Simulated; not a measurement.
**Al2Pt: the effect of functional**

Crystal: Al2Pt.

```
CELL_PARAMETERS angstrom
0.00000 2.93517 2.93517
2.93517 0.00000 2.93517
2.93517 2.93517 0.00000
ATOMIC_POSITIONS crystal
Pt 0.00000 0.00000 0.00000
Al 0.75000 0.75000 0.75000
Al 0.25000 0.25000 0.25000
```

The cell isn't the ideal one: volume scaled by 0.98.

Alike in all runs:

* Program: an electronic-structure code
* Task: single point
* Potentials or basis: all-electron LAPW, scalar-relativistic
* Cutoff: 240 eV (chosen from the basis error)
* Basis error allowed: 0.002 eV/atom
* k mesh: 8 × 8 × 8
* Occupations: fermi-dirac, width 0.05 eV
* Spin: no spin polarisation

```csv
functional,pressure (GPa)
LDA,?
PBEsol,1.9
r2SCAN,2.7
```

Question: What does the run with functional LDA give?

Answer: Pressure -1.2 GPa.

Cost: 3 timed runs behind this (inputs of 3 atoms) took 7.2 to 8.9 s of wall time each, on 2 threads of Arm Neoverse V1. The hosts were shared, and the program was a development build.
